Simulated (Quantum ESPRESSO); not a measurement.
# P2Ru under changes of volume

One of the cells (14.424 Å³/atom); the others are scaled copies at fixed shape and fractional positions:

```
Ru P
1.0
     5.11690    0.00000    0.00000
     0.00000    5.89150    0.00000
     0.00000    0.00000    2.87090
Ru P
2 4
Direct
  0.50000 0.50000 0.50000
  0.00000 0.00000 0.00000
  0.33830 0.87270 0.50000
  0.66170 0.12730 0.50000
  0.83830 0.62730 0.00000
  0.16170 0.37270 0.00000
```

| Item | Value |
| --- | --- |
| Program | Quantum ESPRESSO 7.5 |
| Functional | PBEsol |
| Potentials or basis | GBRV 1.5 PBEsol |
| Cutoff | 612 eV |
| Density cutoff | 4898 eV |
| k mesh | 5 × 5 × 9 |
| Occupations | fermi-dirac, width 0.05 eV |
| Spin | no spin polarisation |

```csv
volume (Å³/atom),energy over the lowest point (meV/atom),pressure (GPa),gap on the mesh (eV)
13.559,?,?,?
13.847,8.02,6.9,0.64
14.136,0.00,2.0,0.65
14.424,0.23,-2.3,0.65
14.713,7.84,-6.2,0.63
15.001,22.02,-9.6,0.62
15.290,42.07,-12.7,0.61
```

Problem. What does the run at 13.559 Å³/atom give?

Solution. Energy over the lowest point 25.29 meV/atom; pressure 12.3 GPa; gap on the mesh 0.63 eV.

Worked out: A Birch-Murnaghan fit of order 3 (a polynomial in V^(-2/3)) to the other rows has its minimum at 14.27 Å³/atom with B0 = V·E''(V) = 215 GPa and B' = 4.7 at fixed shape and positions, which overstates the stiffness. It gives 25.28 meV/atom at 13.559 Å³/atom, against the run's 25.29, and -dE/dV = 12.4 GPa, against 12.3. A parabola through the other rows of the gap, of slope 0.568 eV per unit of ln V there, extrapolates to 0.63 eV, against the run's 0.63.

Energies are extrapolated to zero smearing.

Caveats: an odd mesh through Γ misses points on the zone boundary, where band edges often lie. Spin-orbit coupling on Ru is left out.

Time and hardware: 7 timed runs behind this (PBEsol single point; inputs of 6 atoms) took 56 to 62 s of wall time each (median 60 s), on 2 MPI ranks of Arm Neoverse V2. Launch command: `OMP_NUM_THREADS=1 mpirun -n 2 pw.x -nk 2 -in pw.in > pw.out`. The hosts were shared, so the times are rough.
